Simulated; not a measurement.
# Li3Hg: structure and electronic properties

The task here is to estimate one member of a computed series from the others.

Method: DFT r2SCAN, scalar-relativistic, plane waves, PAW.

## Starting point

It takes space group Fm-3m (No. 225, cubic). Conventional cell: a = 6.561 Å, b = 6.561 Å, c = 6.561 Å, α = 90.00°, β = 90.00°, γ = 90.00°. Li (site symmetry -43m) has 4 Li at 2.84 Å and 4 Hg at 2.84 Å as nearest neighbours. Li (site symmetry m-3m) has 8 Li at 2.84 Å as nearest neighbours. Around Hg (site symmetry m-3m) lie 8 Li at 2.84 Å.

Coordinates:

```xyz
4
Lattice="0.0000 3.2805 3.2805 3.2805 0.0000 3.2805 3.2805 3.2805 0.0000" Properties=species:S:1:pos:R:3 pbc="T T T"
Li    1.6402    1.6402    1.6402
Li    4.9207    4.9207    4.9207
Li    3.2805    3.2805    3.2805
Hg    0.0000    0.0000    0.0000
```

The structure comes from the Crystallography Open Database.

The first run:

(A quick probe on a coarse mesh, which set the mesh and smearing, is not shown.)

input.yaml reads:

```yaml
crystal:
  lattice:
    - [0.0, 3.2805, 3.2805]
    - [3.2805, 0.0, 3.2805]
    - [3.2805, 3.2805, 0.0]
  atoms:
    - { symbol: Li, position: [0.25, 0.25, 0.25] }
    - { symbol: Li, position: [0.75, 0.75, 0.75] }
    - { symbol: Li, position: [0.5, 0.5, 0.5] }
    - { symbol: Hg, position: [0.0, 0.0, 0.0] }
basis:
  ecutwfc: 500
kpoints:
  mp_grid: { grid: [12, 12, 12] }
hamiltonian:
  xc: r2scan
scf:
  occupations: { method: gaussian, width: 0.1 }
output:
  forces: true
  stress: true
  eigenvalues: true
relax:
  adjacent_minimum: "off"
  f_tol: 0.005
  max_steps: 80
  cell: { stress_tol: 0.05 }
```

Steps of the session up to this table: Full relaxation; Static run: bands, density of states and charges; Point at V/V0 = 0.97; Volume × 1.03; Point at V/V0 = 0.94; The cell scaled to 1.06 of its volume.

One of the session's tables, all rows but one given; the rest of the session is left out.

It belongs to the step «Equation of state». 

```
volume (Å³/atom)  energy above the lowest point (meV/atom)  pressure (GPa)
          16.161                                       5.8            1.90
          16.677                                       1.4            0.88
          17.192                                       0.0            0.01
          17.708                                         ?               ?
          18.224                                       4.6           -1.38
```

Q: Estimate the row for volume (Å³/atom) = 17.708 from the others.

Worked estimate for «energy above the lowest point (meV/atom)». A straight line through the neighbours (17.192, 0.0) and (18.224, 4.6) gives 0.0 + (4.6 − 0.0) × (17.708 − 17.192) / (18.224 − 17.192) = 2.3; a parabola fitted to 3 rows on both sides gives 1.1.

The run gave: energy above the lowest point (meV/atom): 1.2; pressure (GPa): -0.74. In «energy above the lowest point (meV/atom)» the line misses by +1.1 and the parabola by -0.1.

To keep in mind: The start is a reported cell, which holds thermal expansion that this zero-temperature run lacks.

Wall time of the runs with 4 atoms in the input, where recorded: r2SCAN single point (6 runs), 4.2 to 57 s each; r2SCAN cell relaxation, 42 s. They ran on one thread (processor not recorded). This isn't a like-for-like benchmark. The program was a development build.
